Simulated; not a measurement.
## Straining TiRh

Computed with DFT PBEsol, scalar-relativistic, plane waves, PAW. Settings: 420 eV cutoff, 14×14×14 k-mesh, Gaussian smearing of 0.10 eV, no spin polarisation.

The relaxed crystal:

```xyz
2
Lattice="3.0708 0.0000 0.0000 0.0000 3.0708 0.0000 0.0000 0.0000 3.0708" Properties=species:S:1:pos:R:3 pbc="T T T"
Ti    1.5354    1.5354    1.5354
Rh    0.0000    0.0000    0.0000
```

Deformation: uniaxial strain along a, with the lengths of b and c and the atoms relaxed and the angles held, all within the symmetry that the strain leaves. Energies are extrapolated to zero smearing. Stress is positive in compression, on the Cartesian axes of the cell above. The reference was relaxed within its own symmetry and isn't a minimum along this strain.

```
strain (%)  ΔE (meV/atom) a (Å) b (Å) c (Å)  σxx (GPa)  σyy (GPa)  σzz (GPa)
      -6.0           -4.4  2.887  3.160  3.160       3.14       0.01       0.01
      -4.0           -6.1  2.948  3.137  3.137      -1.11       0.00       0.00
      -2.0           -1.3  3.009  3.107  3.107      -2.11      -0.02      -0.02
      +0.0            0.0  3.071  3.071  3.071       0.00       0.00       0.00
      +2.0           -1.9  3.132  3.034  3.034       2.46      -0.02      -0.02
      +4.0           -8.6  3.194  3.000  3.000       4.01       0.00       0.00
      +6.0          -14.6  3.255  2.972  2.972       3.22       0.00       0.00
```

Wall time of the runs with 2 atoms in the input, where recorded: PBEsol single point, 3.5 s; PBEsol cell relaxation (6 runs), 22 to 32 s each. They ran on one thread (processor not recorded). This isn't a like-for-like benchmark. The program was a development build.
